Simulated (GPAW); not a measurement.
The system is SiO2.

```
CELL_PARAMETERS angstrom
3.97557 2.29530 2.61654
-3.97557 2.29530 2.61654
0.00000 -4.59060 2.61654
ATOMIC_POSITIONS crystal
Si 0.28433 0.50000 0.71567
Si 0.50000 0.71567 0.28433
Si 0.71567 0.28433 0.50000
O 0.33352 0.66648 0.00000
O 0.66648 0.00000 0.33352
O 0.00000 0.33352 0.66648
O 0.69051 0.50000 0.30949
O 0.50000 0.30949 0.69051
O 0.30949 0.69051 0.50000
```

The cell comes from a database or a generator and needn't be the stable form of this composition.

* Program: GPAW 26.7.0
* Task: relaxation of cell and atoms
* Functional: PBE
* Dispersion: D3M(BJ)
* Potentials or basis: GPAW PAW data sets (gpaw-data 1.2.1)
* Cutoff: 800 eV
* Basis: pw
* k mesh: 3 × 3 × 3
* Occupations: fermi-dirac, width 0.05 eV
* Spin: no spin polarisation

At the start: pressure 5.0 GPa; volume 15.92 Å³/atom.

Q: How do energy, volume and symmetry change on relaxing?

A: Over 13 steps the energy falls by 10.4 meV/atom and the volume is 16.16 Å³/atom (+1.5 %); space group R32 (No. 155, to 0.05 Å).

The path:
| step | energy change (eV) | largest force (eV/Å) | pressure (GPa) | volume (Å³) |
| --- | --- | --- | --- | --- |
| 1 | 0.0000 | 0.7156 | 5.01 | 143.26 |
| 2 | -0.0405 | 0.5041 | 3.86 | 143.60 |
| 3 | -0.0850 | 0.1256 | 0.95 | 144.52 |
| 4 | -0.0869 | 0.1095 | 0.69 | 144.65 |
| 5 | -0.0910 | 0.1027 | 0.11 | 145.01 |
| 6 | -0.0923 | 0.0533 | 0.00 | 145.15 |
| 7 | -0.0927 | 0.0212 | 0.04 | 145.19 |
| 8 | -0.0928 | 0.0211 | 0.08 | 145.20 |
| 9 | -0.0931 | 0.0361 | 0.12 | 145.22 |
| 10 | -0.0934 | 0.0554 | 0.12 | 145.28 |
| 11 | -0.0938 | 0.0493 | 0.03 | 145.39 |
| 12 | -0.0940 | 0.0211 | -0.07 | 145.45 |
| 13 | -0.0940 | 0.0084 | -0.12 | 145.46 |

Final structure:
```cif
data_structure
_symmetry_space_group_name_H-M 'P 1'
_symmetry_Int_Tables_number 1
_cell_length_a 5.3078
_cell_length_b 5.3078
_cell_length_c 5.3078
_cell_angle_alpha 97.386
_cell_angle_beta 97.386
_cell_angle_gamma 97.386
_cell_volume 145.46
loop_
_atom_site_label
_atom_site_type_symbol
_atom_site_fract_x
_atom_site_fract_y
_atom_site_fract_z
_atom_site_occupancy
Si1 Si 0.28391 0.50000 0.71609 1
Si2 Si 0.50000 0.71609 0.28391 1
Si3 Si 0.71609 0.28391 0.50000 1
O1 O 0.32902 0.67098 0.00000 1
O2 O 0.67098 0.00000 0.32902 1
O3 O 0.00000 0.32902 0.67098 1
O4 O 0.69413 0.50000 0.30587 1
O5 O 0.50000 0.30587 0.69413 1
O6 O 0.30587 0.69413 0.50000 1
```

Caveat: the k mesh is coarse; the real-space grid changes only in steps as the cell moves.

Timing: a run of the GPAW calculation behind this (9 atoms in its input) took 8.8 min (wall time) on one thread of Arm Neoverse V1. The host was shared with other jobs.
